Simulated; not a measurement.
Run, NiP₂

input.yaml

```yaml
crystal:
  lattice:
    - [3.17647918, 2.80252277, 0.0]
    - [3.17647918, -2.80252277, 0.0]
    - [2.77856915, 0.0, -4.88719724]
  atoms:
    - { symbol: Ni, position: [0.5, 0.0, 0.0] }
    - { symbol: Ni, position: [0.0, 0.5, 0.5] }
    - { symbol: P, position: [0.3148, 0.0842, 0.6639] }
    - { symbol: P, position: [0.9158, 0.6852, 0.8361] }
    - { symbol: P, position: [0.6852, 0.9158, 0.3361] }
    - { symbol: P, position: [0.0842, 0.3148, 0.1639] }
  symmetry: { tolerance: 0.0003 }
kpoints:
  mp_grid: { grid: [7, 7, 5], shift: [0, 0, 0] }
  band_path:
    path:
      - [0.0, 0.0, 0.0]
      - [0.0, 0.0, -0.5]
      - [0.36368271, -0.36368271, -0.5]
      - [-0.36368271, -0.63631729, -0.5]
      - [-0.5, -0.5, -0.5]
      - [0.0, 0.0, 0.0]
      - [0.5, -0.5, 0.0]
      - [0.0, -0.5, -0.5]
      - [0.0, 0.0, 0.0]
      - [0.0, -0.5, 0.0]
    npoints: 6
magnetization:
  spin_polarized: false
scf:
  occupations: { method: methfessel_paxton, width: 0.0689 }
  lower_state_search: "off"
  max_iter: 200
hamiltonian:
  pseudopotentials: { kind: paw }
  xc: pbe
basis:
  ecutwfc: 420
  fft_grid_basis: typed
output:
  forces: true
  stress: true
  eigenvalues: true
  bader: true
  populations: true
  elf: true
  write_potential: true
  volumetric_format: npy
  dos:
    e_range: [-12, 8]
    de: 0.05
    projected: { site_lists: { Ni: [Ni], P: [P] } }
checkpoint:
  read: saved_state
```

The saved state is an earlier solution for the same cell, perhaps on another mesh. 

Parts of the output:

```
Pseudopotentials: kind: paw
Pseudopotential: Ni, paw, valence charge 18, recommended cutoff 420 eV (normal), Ni.paw
Pseudopotential: P, paw, valence charge 5, recommended cutoff 420 eV (normal), P.paw
Functional definition: PBE
  exchange = pbe_x(kappa = kappa, mu = beta*pi^2/3)
  correlation = pbe_c(beta = beta)
Crystal: 6 atoms, lattice volume = 87.013 Å³
Basis set: ecut = 420 eV, 1691 PW (Γ), exchange–correlation on 60×60×80 points (8 copies of the dense FFT grid, shifted against one another)
Bands: 34, of which v1, the nominal top of the filled ones, is band 28 counted from 1 (27 counted from 0)
Symmetry: 4 space group operations
Space group: C2/c (ITA 15), of the structure as read, at distance tolerance 1.3e-3 Å
k-points: 72 of 245
Initial density: read from a saved state, or passed on in memory by an earlier SCF of this step, an earlier step, the calling program or the single point that the run made first
Functional: x = pbe(κ = 0.804, μ = 0.2195), c = pbe(β = 0.0667)
SCF iter   1: F=—  Δρ=3.36e-3  dr2=2.90e-3
SCF iter   2: F=—  S|Δr|=    0.00e0  Δρ=1.59e-3  dr2=6.26e-4
SCF iter   3: F=—  S|Δr|=    0.00e0  Δρ=2.90e-4  dr2=7.34e-5
SCF iter   4: F=—  S|Δr|=    0.00e0  Δρ=1.02e-4  dr2=4.35e-6
SCF iter   5: F=—  S|Δr|=    0.00e0  Δρ=1.88e-5  dr2=2.94e-7
SCF iter   6: F=-14704.4621 eV  S|Δr|=    0.00e0  Δρ=5.62e-6  dr2=2.99e-8
Free energy (F): -14704.4621 eV
Harris-Foulkes:  -14704.4621 eV  (|F-HF|=6.39e-9)
Internal energy: -14704.4621 eV  (E = F + TS)
E sigma→0 (E₀):  -14704.4621 eV
Fermi energy:    11.4421 eV
--- Per-component energies (eV) ---
  E_band       = -728.0482
  E_kinetic    = 856.9352
  E_local      = -10030.4990  (includes V_loc(G=0)·N_el)
  E_nonlocal   = 1402.2892
  E_hartree    = 4295.7763
  E_xc         = -419.9506
  E_vxc        = -467.7396  (∫ρ·V_xc dr)
  E_paw        = -5536.5177  (= ΣΔE_a)
  E_vpaw       = -1080.5998  (= ΣTr[D̂ρ^β])
  E_aug_tail   = 0.0011  (compensation charges beyond the density's cutoff)
  E_ewald      = -5272.4967
  E_smearing   = 0.0000  (= −TS)
--- Forces (eV/Å), atoms counted from 1 ---
  atom   1  Ni     0.0000     0.0000     0.0000
  atom   2  Ni     0.0000     0.0000     0.0000
  atom   3  P      0.1028    -0.1376    -0.0995
  atom   4  P     -0.1028    -0.1376     0.0995
  atom   5  P     -0.1028     0.1376     0.0995
  atom   6  P      0.1028     0.1376    -0.0995
--- Stress (GPa, compression-positive) ---
        2.9549       0.0000       0.5982
        0.0000       1.8050       0.0000
        0.5982       0.0000       2.1009
  P = ⅓ Tr σ = 2.2869 GPa (22.869 kbar)
--- Bader charges: 6 sites ---
  site symbol  charge [e]  shift [e]
     0     Ni      0.1446     0.0005
     1     Ni      0.1446     0.0005
     2      P     -0.0723     0.0002
     3      P     -0.0723     0.0002
     4      P     -0.0723     0.0002
     5      P     -0.0723     0.0002
```

Caveats: no spin polarisation, so a magnetic state may lie lower.

Run time: the run behind this (6 atoms in its input) took 85 s (wall time) on one thread (processor not recorded). The program was a development build.
